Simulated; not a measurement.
**InSb: stiffness from a series of strains**

```yaml
crystal:
  lattice:
    - [0.00000, 3.23910, 3.23910]
    - [3.23910, 0.00000, 3.23910]
    - [3.23910, 3.23910, 0.00000]
  atoms:
    - { symbol: In, position: [0.00000, 0.00000, 0.00000] }
    - { symbol: Sb, position: [0.75000, 0.75000, 0.75000] }
```

Atom numbers follow the list: In1, Sb2.

The cell is COD entry 9008853, as deposited and not checked against the literature; nothing was relaxed.

Spin–orbit coupling is left out, though it moves levels of the heavy atoms by tenths of an eV or more.

The calculation used DFT, PBEsol, all-electron LAPW, scalar-relativistic.

The runs use a Γ-centred 9×9×9 k mesh, Fermi–Dirac smearing of 0.05 eV, basis error target 0.25 meV/atom, no spin polarisation.

The strain is applied along the Cartesian axes of the cell as listed (γ is the engineering shear, twice εxy = εyz = εzx). Fractional coordinates are held (clamped ions).

σ is the change of stress from the unstrained cell, whose pressure is 0.86 GPa (positive in compression); in σ tension is positive, so slopes are stress–strain coefficients at that pressure. In a metal the k mesh adds noise.

Only quantities that a quadratic follows smoothly over the whole series are listed; rougher ones are left out.

| γ | σxy (GPa) |
| --- | --- |
| -0.0200 | -1.03 |
| -0.0100 | -0.50 |
| 0.0000 | 0.00 |
| 0.0200 | 0.93 |

Problem. Fit the series and read off the stiffness at zero strain.

Solution. Least-squares fits y = p0 + p1 x + p2 x² to the rows give σxy (GPa): p1 = 49, p2 = -130. So C44 (clamped ions) = 49 GPa.

Problem. One run, at γ = 0.0100, is withheld. Predict its row.

Solution. The fits give 0.48; the run gave 0.47.

Time and hardware: 5 timed runs behind this (inputs of 2 atoms) took 43 to 81 s of wall time each (median 78 s), on one thread of Arm Neoverse V2 or Intel Xeon Platinum 8488C (Sapphire Rapids). Launch command: `dft run input.yaml --threads 1 --pin off --max-ram 3072MiB --backend cpu --events-out ev --progress --plain --runs-dir out`. The hosts were shared with other jobs. The program was a development build.
